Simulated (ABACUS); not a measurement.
A run of ABACUS 3.10.1 is set up as follows.

INPUT

```
INPUT_PARAMETERS
suffix              BaO2
calculation         scf
basis_type          pw
pseudo_dir          ./
symmetry            1
dft_functional      pbesol
ecutwfc             84
pseudo_rcut         7
nspin               1
nbands              21
ks_solver           dav
smearing_method     fd
smearing_sigma      0.00367493
scf_thr             1e-08
scf_nmax            100
mixing_type         broyden
mixing_beta         0.7
cal_force           1
cal_stress          1
out_chg             1
out_pot             2
out_elf             1
```

File STRU:

```
ATOMIC_SPECIES
Ba 137.3270 56_Ba_10_2.8_2.8_pbe_n_v1.0.upf
O 15.9990 08_O_6_1.2_1.4_pbe_n_v1.0.upf

LATTICE_CONSTANT
1.8897261246

LATTICE_VECTORS
-1.9008000000 1.9008000000 3.3893000000
1.9008000000 -1.9008000000 3.3893000000
1.9008000000 1.9008000000 -3.3893000000

ATOMIC_POSITIONS
Direct

Ba
0.0
1
0.0000000000 0.0000000000 0.0000000000 1 1 1

O
0.0
2
0.6093000000 0.6093000000 0.0000000000 1 1 1
0.3907000000 0.3907000000 0.0000000000 1 1 1
```

The input KPT:

```
K_POINTS
0
Gamma
8 8 8 0 0 0
```

Potentials or basis: SPMS ONCV 1.0 PBE, plane waves.

Run with:

```sh
$ OMP_NUM_THREADS=1 mpirun -np 4 abacus > log
```

Question: Predict the pressure.

Answer: -1.7 GPa.

Question: Predict the largest force.

Answer: 0.239 eV/Å.

Forces on the atoms (eV/Å):
```
Ba   0.000  0.000  0.000
O    0.000  0.000 -0.239
O    0.000  0.000  0.239
```

Caveat: the potentials were made for another functional, which shifts forces and pressure.

Timing: the PBEsol band structure behind this (3 atoms in its input) needed 84 s (wall time) on 4 MPI ranks of Intel Xeon at 2.5 GHz (Skylake/Cascade Lake). The host was shared with other jobs.
